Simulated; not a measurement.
Input deck for the program, then the block of the output on the nuclei.

The cell is a computed structure from the Materials Project (it need not be an observed phase), atoms as given.

```yaml
crystal:
  lattice:
    - [6.5718929308, 3.7942841527, 2.9702367315]
    - [-6.5718929308, 3.7942841527, 2.9702367315]
    - [0.0, -7.5885683054, 2.9702367315]
  atoms:
    - { symbol: Pd, position: [0.67993737, 0.94684054, 0.91343663] }
    - { symbol: Pd, position: [0.94684054, 0.91343663, 0.67993737] }
    - { symbol: Pd, position: [0.91343663, 0.67993737, 0.94684054] }
    - { symbol: Pd, position: [0.32006263, 0.05315946, 0.08656337] }
    - { symbol: Pd, position: [0.05315946, 0.08656337, 0.32006263] }
    - { symbol: Pd, position: [0.08656337, 0.32006263, 0.05315946] }
    - { symbol: Cl, position: [0.73627441, 0.03403248, 0.23149063] }
    - { symbol: Cl, position: [0.03403248, 0.23149063, 0.73627441] }
    - { symbol: Cl, position: [0.23149063, 0.73627441, 0.03403248] }
    - { symbol: Cl, position: [0.26372559, 0.96596752, 0.76850937] }
    - { symbol: Cl, position: [0.96596752, 0.76850937, 0.26372559] }
    - { symbol: Cl, position: [0.76850937, 0.26372559, 0.96596752] }
    - { symbol: Cl, position: [0.13659936, 0.40125756, 0.36822728] }
    - { symbol: Cl, position: [0.36822728, 0.13659936, 0.40125756] }
    - { symbol: Cl, position: [0.40125756, 0.36822728, 0.13659936] }
    - { symbol: Cl, position: [0.86340064, 0.59874244, 0.63177272] }
    - { symbol: Cl, position: [0.63177272, 0.86340064, 0.59874244] }
    - { symbol: Cl, position: [0.59874244, 0.63177272, 0.86340064] }
kpoints:
  mp_grid: { grid: [4, 4, 4] }
scf:
  occupations: { method: fermi_dirac, width: 0.02 }
hamiltonian:
  xc: r2scan
  pseudopotentials: { kind: paw }
output:
  forces: true
  stress: true
  populations: true
  efg:
    quadrupole_moments_barn: { Pd: 0.66, Cl: -0.08112 }
    contact_densities: true
```

```sh
dft run input.yaml --threads 1 --pin off --max-ram 2560MiB --backend cpu --events-out ev --progress --plain --runs-dir out
```

Of the output, the block on the nuclei alone is shown; the set-up, the SCF iterations, energies, forces and stress are cut. One atom of each set with nearly equal values is shown.

```
--- PAW observables at the nuclei: V_zz in 10²¹ V/m², potentials from the cell's mean, atoms counted from 1 ---
  atom   1  Pd V_zz =   -15.101885   η = 0.0132   by run symmetry: allowed   C_q = -241.0069 MHz
            electrostatic potential = -7239.169367 V   contact ρ = 865050.867839 e/Å³
  atom   7  Cl V_zz =   -22.701765   η = 0.1362   by run symmetry: allowed   C_q = +44.5289 MHz
            electrostatic potential = -1773.401643 V   contact ρ = 24063.318950 e/Å³
  atom  13  Cl V_zz =   -23.573612   η = 0.1030   by run symmetry: allowed   C_q = +46.2390 MHz
            electrostatic potential = -1773.495573 V   contact ρ = 24063.209240 e/Å³
```

Hardware: 1 thread of Arm Neoverse V2 (aarch64; 8 cores open to the job, memory cap 2.5 GiB, no GPU), a shared host with a load of 0.5 a core. Wall time 1.9 min, CPU time 2 min, peak memory 1.8 GiB.

Without spin–orbit coupling (the program notes it for Pd) the gradients can shift by some per cent, and by up to a factor of two, as the program warns. With these PAW files V_zz is typically within 2 to 3 % of all-electron values, but misses above 10 % occur on Pd.
